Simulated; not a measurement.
## Trial inputs on Pt$_{2}$W

The reference input for the program (plane-wave DFT with PAW):

```yaml
crystal:
  lattice:
    - [-1.38636625, 1.98220299, 4.153262805]
    - [1.38636625, -1.98220299, 4.153262805]
    - [1.38636625, 1.98220299, -4.153262805]
  atoms:
    - { symbol: Pt, position: [0.6632247, 0.6632247, 0.0] }
    - { symbol: Pt, position: [0.3367753, 0.3367753, 0.0] }
    - { symbol: W, position: [0.0, 0.0, 0.0] }
basis:
  ecutwfc: 420
kpoints:
  mp_grid: { grid: [6, 6, 6] }
hamiltonian:
  xc: pbe
scf:
  occupations: { method: gaussian, width: 0.1 }
output:
  forces: true
  stress: true
  eigenvalues: true
```

Command:

```bash
dft run input.yaml --threads 1 --pin off --max-ram 1331MiB --backend cpu --events-out ev --progress --plain --runs-dir out
```

The run converges in 6 SCF iterations on 46 irreducible k-points: pressure 4.52 GPa, largest force 0.074 eV/Å, no gap.

These settings were drawn at random to show what each does; none of the numbers is a converged property of the crystal. Each trial's input is given as a difference from the reference's; energies are extrapolated to zero smearing where there is one, and pressure is positive in compression.

Problem. Trial 1:

```diff
 kpoints:
-  mp_grid: { grid: [6, 6, 6] }
+  mp_grid: { grid: [4, 4, 4] }
 scf:
+  n_extra_bands: 2
 output:
+  dos: { projected: true }
```

What does the program give?

Solution. The run converges in 6 SCF iterations on 18 irreducible k-points: energy 49.5 meV per atom above the reference, pressure 5.32 GPa, largest force 0.026 eV/Å, no gap.

Problem. Trial 2:

```diff
 scf:
+  convergence: { dr2_threshold: "1e-8 eV" }
```

What does the program give?

Solution. The run converges in 7 SCF iterations on 46 irreducible k-points: the reference's energy to 0.01 meV per atom, pressure 4.52 GPa, largest force 0.074 eV/Å, no gap. It warns that the SCF threshold is loose for the stress.

Problem. Trial 3:

```diff
 crystal:
   atoms:
-    - { symbol: Pt, position: [0.6632247, 0.6632247, 0.0] }
-    - { symbol: Pt, position: [0.3367753, 0.3367753, 0.0] }
-    - { symbol: W, position: [0.0, 0.0, 0.0] }
+    - { symbol: Pt, position: [0.6632247, 0.6632247, 0.0], spin: 0.1 }
+    - { symbol: Pt, position: [0.3367753, 0.3367753, 0.0], spin: 0.1 }
+    - { symbol: W, position: [0.0, 0.0, 0.0], spin: 0.1 }
 kpoints:
-  mp_grid: { grid: [6, 6, 6] }
+  mp_grid: { kspacing: 1.1 }
 scf:
+  lower_state_search: "off"
 output:
+  populations: true
+magnetization:
+  spin_polarized: true
```

How does this run end?

Solution. The run converges in 14 SCF iterations on 8 irreducible k-points: energy 30.8 meV per atom below the reference, pressure 4.81 GPa, largest force 0.408 eV/Å, no gap, cell moment 0.00 μB. It warns that the starting moments were lost.

Problem. Trial 4:

```diff
 basis:
-  ecutwfc: 420
+  ecutwfc: 290
 hamiltonian:
-  xc: pbe
+  xc: pbesol
+magnetization:
+  spin_polarized: true
```

What does the program give?

Solution. The run converges in 11 SCF iterations on 46 irreducible k-points: pressure -5.84 GPa, largest force 0.067 eV/Å, no gap, cell moment 0.00 μB. It warns that the cutoff lies under the recommended one, 420 eV for these potentials; that no starting moments were given; that the state wasn't tested for a lower one.

Problem. Trial 5 (volume scaled):

```diff
 crystal:
   lattice:
-    - [-1.38636625, 1.98220299, 4.153262805]
-    - [1.38636625, -1.98220299, 4.153262805]
-    - [1.38636625, 1.98220299, -4.153262805]
+    - [-1.5869931918, 2.2690559943, 4.754299086]
+    - [1.5869931918, -2.2690559943, 4.754299086]
+    - [1.5869931918, 2.2690559943, -4.754299086]
```

What does the program give?

Solution. The run converges in 6 SCF iterations on 46 irreducible k-points: energy 1.45 eV per atom above the reference, pressure -41.49 GPa, largest force 0.481 eV/Å, no gap.

Problem. Trial 6:

```diff
 hamiltonian:
-  xc: pbe
+  xc: lda
+  dispersion: none
```

What happens?

Solution. The run converges in 6 SCF iterations on 46 irreducible k-points: pressure -11.10 GPa, largest force 0.005 eV/Å, no gap.

Problem. Trial 7 (volume scaled):

```diff
 crystal:
   lattice:
-    - [-1.38636625, 1.98220299, 4.153262805]
-    - [1.38636625, -1.98220299, 4.153262805]
-    - [1.38636625, 1.98220299, -4.153262805]
+    - [-1.4046100033, 2.0082875996, 4.2079172674]
+    - [1.4046100033, -2.0082875996, 4.2079172674]
+    - [1.4046100033, 2.0082875996, -4.2079172674]
```

How does this run end?

Solution. The run converges in 6 SCF iterations on 46 irreducible k-points: energy 5.05 meV per atom above the reference, pressure -6.70 GPa, largest force 0.010 eV/Å, no gap.

Problem. Trial 8:

```diff
 kpoints:
-  mp_grid: { grid: [6, 6, 6] }
+  mp_grid: { kspacing: 1.5 }
 hamiltonian:
-  xc: pbe
+  xc: pw91
 scf:
+  max_iter: 66
```

What does the program give?

Solution. The program refuses the input:

```text
Error: YAML parse error: error: line 15 column 7: hamiltonian.xc: unknown variant `pw91`, expected one of `lda`, `lda-pw`, `pw92`, `pbe`, `pbesol`, `rpbe`, `revpbe`, `blyp`, `pbe0`, `revpbe0`, `b3lyp`, `b3lyp5`, `hse06`, `wpbeh`, `hiss`, `lc_wpbe`, `cam_b3lyp`, `hf`, `r2scan` …
```

Next try, with these keys changed back:

```diff
 hamiltonian:
-  xc: pw91
+  xc: pbe
```

The run converges in 7 SCF iterations on 5 irreducible k-points: energy 558 meV per atom above the reference, pressure 10.60 GPa, largest force 0.701 eV/Å, no gap.

Problem. Trial 9:

```diff
 kpoints:
-  mp_grid: { grid: [6, 6, 6] }
+  mp_grid: { kspacing: 1.2 }
 hamiltonian:
-  xc: pbe
+  xc: blyp
 scf:
+  n_extra_bands: 8
```

How does this run end?

Solution. The run converges in 7 SCF iterations on 8 irreducible k-points: pressure 18.77 GPa, largest force 0.416 eV/Å, no gap. Forces of BLYP on these PAW sets can be off by 10 %.

Problem. Trial 10:

```diff
 hamiltonian:
+  dispersion: d3bj
```

What does the program give?

Solution. The run converges in 6 SCF iterations on 46 irreducible k-points: pressure -3.76 GPa, largest force 0.068 eV/Å, no gap.

Problem. Trial 11 (one atom moved):

```diff
 crystal:
   atoms:
-    - { symbol: W, position: [0.0, 0.0, 0.0] }
+    - { symbol: W, position: [0.0, 0.1803275289, 0.1803275289] }
 basis:
-  ecutwfc: 420
+  ecutwfc: "17 Ry"
```

What does the program give?

Solution. The run converges in 7 SCF iterations on 46 irreducible k-points: energy 2.85 eV per atom above the reference, pressure 23.83 GPa (unreliable at so low a cutoff), largest force 3.223 eV/Å (unreliable too), no gap. It warns that the cutoff lies under the recommended one, 420 eV for these potentials.

Problem. Trial 12:

```diff
 scf:
-  occupations: { method: gaussian, width: 0.1 }
+  occupations: { method: tetrahedron_uncorrected }
+  convergence: { dr2_threshold: "1e-9 eV" }
```

What happens?

Solution. The run converges in 7 SCF iterations on 46 irreducible k-points: energy 64.8 meV per atom above the reference, pressure 5.77 GPa, largest force 0.151 eV/Å, no gap. It warns that the printed bands weren't solved further after the SCF; that the SCF threshold is loose for the stress.

Wall-clock times with 3 atoms in the input, where recorded: BLYP single point, 2.6 s; PBE+D3(BJ) single point, 5.2 s; PBE single point (9 runs), 1.7 to 7.6 s each; LDA single point, 5.5 s; PBEsol single point, 7.8 s. They ran on one thread (processor not recorded). This isn't a like-for-like benchmark. The program was a development build.
